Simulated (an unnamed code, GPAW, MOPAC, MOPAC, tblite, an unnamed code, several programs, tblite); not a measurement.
# What cheap methods get right for LaBi2ClO4

LaBi2ClO4 is computed with 7 methods, from the cheapest up to r2SCAN.

Method: no spin polarisation, static lattice; gaps from single points on the cell relaxed beforehand with r²SCAN+rVV10, in MOPAC, tblite, the unnamed code (versions at each run).

4 further runs of the same task are left out: 2 that didn't finish, 2 set aside as unsound or not needed.

## 1. Starting point

Symmetry: P4/mmm, No. 123, tetragonal system. Conventional cell: a = 3.939 Å, b = 3.939 Å, c = 9.047 Å, α = 90.00°, β = 90.00°, γ = 90.00°. La (site symmetry 4/mmm) is surrounded by 8 O at 2.49 Å. Bi (site symmetry 4mm) is surrounded by 4 O at 2.24 Å. Around Cl (site symmetry 4/mmm) lie 8 Bi at 3.39 Å. O (site symmetry 2mm) is surrounded by 2 Bi at 2.24 Å and 2 La at 2.49 Å.

Coordinates:

```cif
data_structure
_symmetry_space_group_name_H-M 'P4/mmm'
_symmetry_Int_Tables_number 123
_cell_length_a 3.9393
_cell_length_b 3.9393
_cell_length_c 9.0468
_cell_angle_alpha 90.000
_cell_angle_beta 90.000
_cell_angle_gamma 90.000
_cell_volume 140.39
loop_
_atom_site_label
_atom_site_type_symbol
_atom_site_symmetry_multiplicity
_atom_site_Wyckoff_symbol
_atom_site_fract_x
_atom_site_fract_y
_atom_site_fract_z
_atom_site_occupancy
La1 La 1 a 0.00000 0.00000 0.00000 1
Bi1 Bi 2 h 0.50000 0.50000 0.28591 1
Cl1 Cl 1 b 0.00000 0.00000 0.50000 1
O1 O 4 i 0.00000 0.50000 0.16779 1
```

The structure type (database structure) is imposed and need not be the compound's stable one.

## 2. PM6 (semi-empirical, MOPAC 23.2.5)

The gap of PM6 and PM7 is a difference of Hartree-Fock-like orbital energies, with no screening; it often comes out too large, and it hangs on the parameters.

Contents of run.mop:

```
PM6 1SCF GRADIENTS AUX(PRECISION=6) THREADS=1
crystal as a cluster of 3x3x1 conventional cells

La 0.000000 1 0.000000 1 0.000000 1
Bi 1.969629 1 1.969629 1 2.586543 1
Bi 1.969629 1 1.969629 1 6.460292 1
Cl 0.000000 1 0.000000 1 4.523417 1
O 0.000000 1 1.969629 1 1.517951 1
O 0.000000 1 1.969629 1 7.528884 1
O 1.969629 1 0.000000 1 1.517951 1
O 1.969629 1 0.000000 1 7.528884 1
La 0.000000 1 3.939258 1 0.000000 1
Bi 1.969629 1 5.908887 1 2.586543 1
Bi 1.969629 1 5.908887 1 6.460292 1
Cl 0.000000 1 3.939258 1 4.523417 1
O 0.000000 1 5.908887 1 1.517951 1
O 0.000000 1 5.908887 1 7.528884 1
O 1.969629 1 3.939258 1 1.517951 1
O 1.969629 1 3.939258 1 7.528884 1
La 0.000000 1 7.878516 1 0.000000 1
Bi 1.969629 1 9.848145 1 2.586543 1
Bi 1.969629 1 9.848145 1 6.460292 1
Cl 0.000000 1 7.878516 1 4.523417 1
O 0.000000 1 9.848145 1 1.517951 1
O 0.000000 1 9.848145 1 7.528884 1
O 1.969629 1 7.878516 1 1.517951 1
O 1.969629 1 7.878516 1 7.528884 1
La 3.939258 1 0.000000 1 0.000000 1
Bi 5.908887 1 1.969629 1 2.586543 1
Bi 5.908887 1 1.969629 1 6.460292 1
Cl 3.939258 1 0.000000 1 4.523417 1
O 3.939258 1 1.969629 1 1.517951 1
O 3.939258 1 1.969629 1 7.528884 1
O 5.908887 1 0.000000 1 1.517951 1
O 5.908887 1 0.000000 1 7.528884 1
La 3.939258 1 3.939258 1 0.000000 1
Bi 5.908887 1 5.908887 1 2.586543 1
Bi 5.908887 1 5.908887 1 6.460292 1
Cl 3.939258 1 3.939258 1 4.523417 1
O 3.939258 1 5.908887 1 1.517951 1
O 3.939258 1 5.908887 1 7.528884 1
O 5.908887 1 3.939258 1 1.517951 1
O 5.908887 1 3.939258 1 7.528884 1
La 3.939258 1 7.878516 1 0.000000 1
Bi 5.908887 1 9.848145 1 2.586543 1
Bi 5.908887 1 9.848145 1 6.460292 1
Cl 3.939258 1 7.878516 1 4.523417 1
O 3.939258 1 9.848145 1 1.517951 1
O 3.939258 1 9.848145 1 7.528884 1
O 5.908887 1 7.878516 1 1.517951 1
O 5.908887 1 7.878516 1 7.528884 1
La 7.878516 1 0.000000 1 0.000000 1
Bi 9.848145 1 1.969629 1 2.586543 1
Bi 9.848145 1 1.969629 1 6.460292 1
Cl 7.878516 1 0.000000 1 4.523417 1
O 7.878516 1 1.969629 1 1.517951 1
O 7.878516 1 1.969629 1 7.528884 1
O 9.848145 1 0.000000 1 1.517951 1
O 9.848145 1 0.000000 1 7.528884 1
La 7.878516 1 3.939258 1 0.000000 1
Bi 9.848145 1 5.908887 1 2.586543 1
Bi 9.848145 1 5.908887 1 6.460292 1
Cl 7.878516 1 3.939258 1 4.523417 1
O 7.878516 1 5.908887 1 1.517951 1
O 7.878516 1 5.908887 1 7.528884 1
O 9.848145 1 3.939258 1 1.517951 1
O 9.848145 1 3.939258 1 7.528884 1
La 7.878516 1 7.878516 1 0.000000 1
Bi 9.848145 1 9.848145 1 2.586543 1
Bi 9.848145 1 9.848145 1 6.460292 1
Cl 7.878516 1 7.878516 1 4.523417 1
O 7.878516 1 9.848145 1 1.517951 1
O 7.878516 1 9.848145 1 7.528884 1
O 9.848145 1 7.878516 1 1.517951 1
O 9.848145 1 7.878516 1 7.528884 1
Tv 11.817774 1 0.000000 1 0.000000 1
Tv 0.000000 1 11.817774 1 0.000000 1
Tv 0.000000 1 0.000000 1 9.046835 1
```

Launch:

```
mopac run.mop
```

Standard output:

```text
be used
 *  1SCF       - DO 1 SCF AND THEN STOP
 *  THREADS=1  - MULTI-THREADING NOT USED
 *  T=         - A TIME OF 172800.0 SECONDS REQUESTED
 *  DUMP=N     - RESTART FILE WRITTEN EVERY 7200.0 SECONDS REQUESTED
 *  AUX        - OUTPUT AUXILIARY INFORMATION
 *  GRADIENTS  - ALL GRADIENTS TO BE PRINTED
 *******************************************************************************
PM6 1SCF GRADIENTS AUX(PRECISION=6) THREADS=1
 crystal as a cluster of 3x3x1 conventional cells

   ATOM   CHEMICAL          X               Y               Z
  NUMBER   SYMBOL      (ANGSTROMS)     (ANGSTROMS)     (ANGSTROMS)

     1      La          0.00000000  *   0.00000000  *   0.00000000  *
     2      Bi          1.96962900  *   1.96962900  *   2.58654300  *
     3      Bi          1.96962900  *   1.96962900  *   6.46029200  *
[... 71 lines of this table left out ...]
    75      Tv          0.00000000  *   0.00000000  *   9.04683500  *

                   THE SYSTEM IS A SOLID

                UNIT CELL TRANSLATION VECTORS

              X                Y              Z
    T1 =    11.8177740      0.0000000      0.0000000
    T2 =     0.0000000     11.8177740      0.0000000
    T3 =     0.0000000      0.0000000      9.0468350

          CARTESIAN COORDINATES

    NO.       ATOM           X           Y           Z

     1        La          0.0000      0.0000      0.0000
     2        Bi          1.9696      1.9696      2.5865
     3        Bi          1.9696      1.9696      6.4603
[... 68 lines of this table left out ...]
    72         O          9.8481      7.8785      7.5289

 General Reference for PM6:
 "Optimization of Parameters for Semiempirical Methods V: Modification of NDDO Approximations
 and Application to 70 Elements", J. J. P. Stewart, J. Mol. Mod., 13, 1173-1213 (2007)

           Empirical Formula: O36 La9 Bi18 Cl9  =    72 atoms

      RHF CALCULATION, NO. OF DOUBLY OCCUPIED LEVELS = 198

                   THE SYSTEM IS A SOLID

                UNIT CELL TRANSLATION VECTORS

              X                Y              Z
    T1 =    11.8177740      0.0000000      0.0000000
    T2 =     0.0000000     11.8177740      0.0000000
    T3 =     0.0000000      0.0000000      9.0468350

 -------------------------------------------------------------------------------
 PM6 1SCF GRADIENTS AUX(PRECISION=6) THREADS=1
 crystal as a cluster of 3x3x1 conventional cells

     1SCF WAS SPECIFIED, SO BFGS WAS NOT USED
     SCF FIELD WAS ACHIEVED

                              PM6 CALCULATION
                                                       MOPAC v23.2.5 Linux

          FINAL HEAT OF FORMATION =      -8836.44332 KCAL/MOL =  -36971.67885 KJ/MOL
          H.o.F. per unit cell    =       -981.82704 KCAL, for 9 unit cells, unit cell = O4 La1 Bi2 Cl1

          GRADIENT NORM           =       1894.56975          =       223.27720 PER ATOM
          IONIZATION POTENTIAL    =          2.977739 EV
          HOMO LUMO ENERGIES (EV) =         -2.978  0.787
          NO. OF FILLED LEVELS    =        198
          MOLECULAR WEIGHT        =       5906.8566         POINT GROUP:  Cs

          VOLUME OF UNIT CELL     =       1263.479 CUBIC ANGSTROMS

          DENSITY                 =          7.763 GRAMS/CC
                              A   =         11.818 ANGSTROMS
                              B   =         11.818 ANGSTROMS
                              C   =          9.047 ANGSTROMS
                            ALPHA =         90.000 DEGREES
                            BETA  =         90.000 DEGREES
                            GAMMA =         90.000 DEGREES

[... 24 lines left out ...]
       FINAL  POINT  AND  DERIVATIVES
[... 201 lines left out ...]
    200         67 Bi    CARTESIAN Y     9.848145     -0.022253  KCAL/ANGSTROM
    201         67 Bi    CARTESIAN Z     6.460292   -303.313456  KCAL/ANGSTROM
    202         68 Cl    CARTESIAN X     7.878516     -0.007537  KCAL/ANGSTROM
    203         68 Cl    CARTESIAN Y     7.878516     -0.006011  KCAL/ANGSTROM
    204         68 Cl    CARTESIAN Z     4.523417      0.148375  KCAL/ANGSTROM
    205         69  O    CARTESIAN X     7.878516     -0.115266  KCAL/ANGSTROM
    206         69  O    CARTESIAN Y     9.848145      0.008201  KCAL/ANGSTROM
    207         69  O    CARTESIAN Z     1.517951    -54.072805  KCAL/ANGSTROM
    208         70  O    CARTESIAN X     7.878516      0.099829  KCAL/ANGSTROM
    209         70  O    CARTESIAN Y     9.848145     -0.010524  KCAL/ANGSTROM
    210         70  O    CARTESIAN Z     7.528884     54.512807  KCAL/ANGSTROM
    211         71  O    CARTESIAN X     9.848145      0.013730  KCAL/ANGSTROM
    212         71  O    CARTESIAN Y     7.878516     -0.086992  KCAL/ANGSTROM
    213         71  O    CARTESIAN Z     1.517951    -54.024606  KCAL/ANGSTROM
    214         72  O    CARTESIAN X     9.848145     -0.010356  KCAL/ANGSTROM
    215         72  O    CARTESIAN Y     7.878516      0.076327  KCAL/ANGSTROM
    216         72  O    CARTESIAN Z     7.528884     54.561738  KCAL/ANGSTROM
    217         73 Tv    CARTESIAN X    11.817774    339.845542  KCAL/ANGSTROM
    218         73 Tv    CARTESIAN Y     0.000000     -0.008432  KCAL/ANGSTROM
    219         73 Tv    CARTESIAN Z     0.000000      0.343967  KCAL/ANGSTROM
    220         74 Tv    CARTESIAN X     0.000000      0.001796  KCAL/ANGSTROM
    221         74 Tv    CARTESIAN Y    11.817774    339.864921  KCAL/ANGSTROM
    222         74 Tv    CARTESIAN Z     0.000000      0.277878  KCAL/ANGSTROM
    223         75 Tv    CARTESIAN X     0.000000     -0.054016  KCAL/ANGSTROM
    224         75 Tv    CARTESIAN Y     0.000000     -0.037464  KCAL/ANGSTROM
    225         75 Tv    CARTESIAN Z     9.046835   1265.902313  KCAL/ANGSTROM

   ATOM   CHEMICAL          X               Y               Z
  NUMBER   SYMBOL      (ANGSTROMS)     (ANGSTROMS)     (ANGSTROMS)

     1      La          0.00000000  *   0.00000000  *   0.00000000  *
     2      Bi          1.96962900  *   1.96962900  *   2.58654300  *
     3      Bi          1.96962900  *   1.96962900  *   6.46029200  *
[... 71 lines of this table left out ...]
    75      Tv          0.00000000  *   0.00000000  *   9.04683500  *

                             CARTESIAN COORDINATES

   1   La        0.000000000     0.000000000     0.000000000
   2   Bi        1.969629000     1.969629000     2.586543000
   3   Bi        1.969629000     1.969629000     6.460292000
[... 68 lines of this table left out ...]
  72    O        9.848145000     7.878516000     7.528884000

           Empirical Formula: O36 La9 Bi18 Cl9  =    72 atoms

                  EIGENVALUES
 -35.70599 -30.50804 -30.50724 -30.50594 -30.50513 -26.55659 -26.55616 -26.55565
 -26.55513 -25.67120 -25.67101 -25.66865 -25.66846 -21.84136 -21.84004 -21.83995
 -21.83864 -21.01192 -21.00458 -21.00457 -21.00446 -21.00442 -20.71011 -20.70997
[... 44 lines of this table left out ...]
 100.61448 100.61451

              NET ATOMIC CHARGES AND DIPOLE CONTRIBUTIONS

  ATOM NO.   TYPE          CHARGE      No. of ELECS.   s-Pop       p-Pop       d-Pop
    1         La           0.941975        2.0580     0.16780     1.13260     0.75762
    2         Bi           1.336783        3.6632     1.67184     1.99138
    3         Bi           1.336558        3.6634     1.67184     1.99160
[... 68 lines of this table left out ...]
   72          O          -0.745262        6.7453     1.64770     5.09756

          ATOMIC ORBITAL ELECTRON POPULATIONS

     Atom    s        px        py        pz      x^2-y^2     xz        z^2       yz        xy
    1 La   0.16780   0.36601   0.36602   0.40057   0.18472   0.21454   0.08053   0.21454   0.06329
    2 Bi   1.67184   0.64739   0.64739   0.69661
    3 Bi   1.67184   0.64750   0.64750   0.69660
[... 68 lines of this table left out ...]
   72  O   1.64770   1.79976   1.54100   1.75681

 **********************
 *                    *
 * JOB ENDED NORMALLY *
 *                    *
 **********************

 TOTAL JOB TIME:            12.99 SECONDS

 == MOPAC DONE ==
```

Wall time 13 s (1 thread of Arm Neoverse V2, shared host); peak memory 0.04 GiB.

Gap 3.77 eV. The 72 atoms of the cluster fold only a few k-points onto the zone centre, so gap and energy may not be converged in the cluster's size. The state is unphysical (a heat of formation of -123 kcal/mol an atom), so these numbers say nothing of the crystal.

## 3. PM7 (semi-empirical, MOPAC 23.2.5)

Contents of run.mop:

```
PM7 1SCF GRADIENTS AUX(PRECISION=6) THREADS=1
crystal as a cluster of 3x3x1 conventional cells

La 0.000000 1 0.000000 1 0.000000 1
Bi 1.969629 1 1.969629 1 2.586543 1
Bi 1.969629 1 1.969629 1 6.460292 1
Cl 0.000000 1 0.000000 1 4.523417 1
O 0.000000 1 1.969629 1 1.517951 1
O 0.000000 1 1.969629 1 7.528884 1
O 1.969629 1 0.000000 1 1.517951 1
O 1.969629 1 0.000000 1 7.528884 1
La 0.000000 1 3.939258 1 0.000000 1
Bi 1.969629 1 5.908887 1 2.586543 1
Bi 1.969629 1 5.908887 1 6.460292 1
Cl 0.000000 1 3.939258 1 4.523417 1
O 0.000000 1 5.908887 1 1.517951 1
O 0.000000 1 5.908887 1 7.528884 1
O 1.969629 1 3.939258 1 1.517951 1
O 1.969629 1 3.939258 1 7.528884 1
La 0.000000 1 7.878516 1 0.000000 1
Bi 1.969629 1 9.848145 1 2.586543 1
Bi 1.969629 1 9.848145 1 6.460292 1
Cl 0.000000 1 7.878516 1 4.523417 1
O 0.000000 1 9.848145 1 1.517951 1
O 0.000000 1 9.848145 1 7.528884 1
O 1.969629 1 7.878516 1 1.517951 1
O 1.969629 1 7.878516 1 7.528884 1
La 3.939258 1 0.000000 1 0.000000 1
Bi 5.908887 1 1.969629 1 2.586543 1
Bi 5.908887 1 1.969629 1 6.460292 1
Cl 3.939258 1 0.000000 1 4.523417 1
O 3.939258 1 1.969629 1 1.517951 1
O 3.939258 1 1.969629 1 7.528884 1
O 5.908887 1 0.000000 1 1.517951 1
O 5.908887 1 0.000000 1 7.528884 1
La 3.939258 1 3.939258 1 0.000000 1
Bi 5.908887 1 5.908887 1 2.586543 1
Bi 5.908887 1 5.908887 1 6.460292 1
Cl 3.939258 1 3.939258 1 4.523417 1
O 3.939258 1 5.908887 1 1.517951 1
O 3.939258 1 5.908887 1 7.528884 1
O 5.908887 1 3.939258 1 1.517951 1
O 5.908887 1 3.939258 1 7.528884 1
La 3.939258 1 7.878516 1 0.000000 1
Bi 5.908887 1 9.848145 1 2.586543 1
Bi 5.908887 1 9.848145 1 6.460292 1
Cl 3.939258 1 7.878516 1 4.523417 1
O 3.939258 1 9.848145 1 1.517951 1
O 3.939258 1 9.848145 1 7.528884 1
O 5.908887 1 7.878516 1 1.517951 1
O 5.908887 1 7.878516 1 7.528884 1
La 7.878516 1 0.000000 1 0.000000 1
Bi 9.848145 1 1.969629 1 2.586543 1
Bi 9.848145 1 1.969629 1 6.460292 1
Cl 7.878516 1 0.000000 1 4.523417 1
O 7.878516 1 1.969629 1 1.517951 1
O 7.878516 1 1.969629 1 7.528884 1
O 9.848145 1 0.000000 1 1.517951 1
O 9.848145 1 0.000000 1 7.528884 1
La 7.878516 1 3.939258 1 0.000000 1
Bi 9.848145 1 5.908887 1 2.586543 1
Bi 9.848145 1 5.908887 1 6.460292 1
Cl 7.878516 1 3.939258 1 4.523417 1
O 7.878516 1 5.908887 1 1.517951 1
O 7.878516 1 5.908887 1 7.528884 1
O 9.848145 1 3.939258 1 1.517951 1
O 9.848145 1 3.939258 1 7.528884 1
La 7.878516 1 7.878516 1 0.000000 1
Bi 9.848145 1 9.848145 1 2.586543 1
Bi 9.848145 1 9.848145 1 6.460292 1
Cl 7.878516 1 7.878516 1 4.523417 1
O 7.878516 1 9.848145 1 1.517951 1
O 7.878516 1 9.848145 1 7.528884 1
O 9.848145 1 7.878516 1 1.517951 1
O 9.848145 1 7.878516 1 7.528884 1
Tv 11.817774 1 0.000000 1 0.000000 1
Tv 0.000000 1 11.817774 1 0.000000 1
Tv 0.000000 1 0.000000 1 9.046835 1
```

Launch:

```
mopac run.mop
```

Standard output, cut to the lines that bear on the results:

```text
[...]
           Empirical Formula: O36 La9 Bi18 Cl9  =    72 atoms
[...]
     SCF FIELD WAS ACHIEVED
[...]
                                                       MOPAC v23.2.5 Linux
          FINAL HEAT OF FORMATION =      -2283.82533 KCAL/MOL =   -9555.52517 KJ/MOL
          H.o.F. per unit cell    =       -253.75837 KCAL, for 9 unit cells, unit cell = O4 La1 Bi2 Cl1
          GRADIENT NORM           =        497.91068          =       58.67934 PER ATOM
          IONIZATION POTENTIAL    =          5.753586 EV
          HOMO LUMO ENERGIES (EV) =         -5.754 -3.221
          NO. OF FILLED LEVELS    =        198
          MOLECULAR WEIGHT        =       5906.8566         POINT GROUP:  Cs
          VOLUME OF UNIT CELL     =       1263.479 CUBIC ANGSTROMS
          DENSITY                 =          7.763 GRAMS/CC
                              A   =         11.818 ANGSTROMS
                              B   =         11.818 ANGSTROMS
                              C   =          9.047 ANGSTROMS
[...]
 * JOB ENDED NORMALLY *
[...]
```

It took 19 s on 1 thread of Arm Neoverse V2, shared host; peak memory 0.062 GiB.

Gap 2.53 eV. The 72 atoms of the cluster fold only a few k-points onto the zone centre, so gap and energy may not be converged in the cluster's size.

Further single points at scaled volumes (the reference cell, shape and fractional coordinates held; logs not shown):

```
volume (Å³/atom)  energy (meV/atom, from the lowest)
           15.44                                 0.0
           16.50                                 5.3
           17.55                                72.7
           18.60                               177.1
           19.65                               304.3
```

A third-order Birch-Murnaghan fit gives V₀ = 15.87 Å³ an atom and B₀ = 183 GPa, with shape and fractional coordinates held. In a layered crystal such scaling stretches the stiff bonds within the layers too, so it hides the weak binding between them.

## 4. GFN1-xTB (tight binding, tblite 0.8.0)

Contents of run.py:

```python
import json
from ase import Atoms
from ase.build import make_supercell
from ase.units import Bohr, GPa, Hartree
from tblite.interface import Calculator

atoms = Atoms(['La', 'Bi', 'Bi', 'Cl', 'O', 'O', 'O', 'O'],
              cell=[[3.93925795, 0.0, 0.0], [0.0, 3.93925795, 0.0], [0.0, 0.0, 9.04683496]],
              scaled_positions=[[0.0, 0.0, 0.0], [0.5, 0.5, 0.28590584], [0.5, 0.5, 0.71409416], [0.0, 0.0, 0.5], [0.0, 0.5, 0.167788119], [0.0, 0.5, 0.832211881], [0.5, 0.0, 0.167788119], [0.5, 0.0, 0.832211881]],
              pbc=True)
cluster = make_supercell(atoms, [[3, 0, 0], [0, 3, 0], [0, 0, 1]])
calc = Calculator('GFN1-xTB', cluster.numbers, cluster.positions / Bohr, lattice=cluster.cell[:] / Bohr, periodic=cluster.pbc)
calc.set('temperature', 0.02 / Hartree)
calc.set('max-iter', 150)
res = calc.singlepoint()
levels = res.get('orbital-energies') * Hartree
nv = round(res.get('orbital-occupations').sum() / 2)
cells = len(cluster) // len(atoms)
out = {'energy_per_cell': res.get('energy') * Hartree / cells, 'homo': levels[nv - 1], 'lumo': levels[nv],
       'stress': (-res.get('virial') * Hartree / cluster.get_volume() / GPa).tolist(), 'charges': res.get('charges')[:len(atoms)].tolist(), 'electrons': 2 * nv / cells}
json.dump(out, open('results.json', 'w'))
for key, value in out.items():
    print(key, value)
```

Launch:

```
python run.py
```

Standard output:

```text
------------------------------------------------------------
  cycle        total energy    energy error   density error
------------------------------------------------------------
      1     -225.7872671229  -2.2535615E+02   1.3765059E+00
      2     -405.1807422192  -1.7939348E+02   2.5718035E+00
      3     -244.5449178130   1.6063582E+02   7.2331622E-01
      4     -251.3819794480  -6.8370616E+00   4.9044467E-01
      5     -248.5941859697   2.7877935E+00   5.8165731E-01
      6     -232.8169021108   1.5777284E+01   9.6089340E-01
      7     -253.2079285825  -2.0391026E+01   2.7318933E-01
      8     -255.1897268700  -1.9817983E+00   1.9880211E-01
      9     -255.5789038885  -3.8917702E-01   1.5381134E-01
     10     -249.6119760309   5.9669279E+00   7.5485991E-01
     11     -255.2939077874  -5.6819318E+00   1.6432693E-01
     12     -255.0839508473   2.0995694E-01   1.8247546E-01
     13     -256.1422426959  -1.0582918E+00   4.2747779E-02
     14     -255.9084533720   2.3378932E-01   9.4770716E-02
     15     -255.6651945144   2.4325886E-01   1.2693178E-01
     16     -255.9024417640  -2.3724725E-01   1.0492207E-01
     17     -255.7925725333   1.0986923E-01   1.2249521E-01
     18     -256.1894103198  -3.9683779E-01   1.7485056E-02
     19     -256.0321375348   1.5727279E-01   7.2390229E-02
     20     -255.7853951962   2.4674234E-01   1.2576358E-01
     21     -255.9356665606  -1.5027136E-01   1.0021061E-01
     22     -256.1197692053  -1.8410264E-01   5.3703861E-02
     23     -256.1725000371  -5.2730832E-02   3.0285575E-02
     24     -256.0805924063   9.1907631E-02   6.3212999E-02
     25     -256.1243069338  -4.3714528E-02   4.9952005E-02
     26     -256.1603965971  -3.6089663E-02   3.5528095E-02
     27     -256.1523962681   8.0003290E-03   3.9111746E-02
[... 24 lines of this table left out ...]
     52     -256.1955926341  -2.4031553E-03   8.4534222E-03
     53     -256.1974131509  -1.8205168E-03   3.5285674E-03
     54     -256.1977039827  -2.9083179E-04   1.7320407E-03
     55     -256.1977881280  -8.4145301E-05   5.5522522E-04
     56     -256.1977929234  -4.7954442E-06   3.8720839E-04
     57     -256.1977963611  -3.4377362E-06   1.7963275E-04
     58     -256.1977933812   2.9799209E-06   3.5669460E-04
     59     -256.1977966006  -3.2193709E-06   1.5737863E-04
     60     -256.1977971863  -5.8567534E-07   7.9044664E-05
     61     -256.1977971762   1.0033745E-08   8.0617151E-05
     62     -256.1977970245   1.5176195E-07   1.0775940E-04
     63     -256.1977973635  -3.3902430E-07   2.0703659E-05
     64     -256.1977973744  -1.0879546E-08   6.7671157E-06
------------------------------------------------------------

energy_per_cell -774.6107958829933
homo -15.034948229494905
lumo -14.93854725441368
stress [[-4.621284304870032, 1.6773774251461115e-06, 2.3218690430916144e-05], [1.6773774251042295e-06, -4.621284412482695, 2.32187361889478e-05], [2.321869043086943e-05, 2.3218736188969957e-05, 1.2877680559002613]]
charges [0.8919331497773211, 1.1121978229883354, 1.1122037915547773, -0.8262341545028659, -0.5724985854059501, -0.5724975992876027, -0.5724979052348727, -0.5724968943793198]
electrons 44.0
```

Hardware: 1 thread of Arm Neoverse V2, shared host.

Gap 0.10 eV; pressure -2.7 GPa. The 72 atoms of the cluster fold only a few k-points onto the zone centre, so gap and energy may not be converged in the cluster's size.

(Part 1 of 2 ends here.)
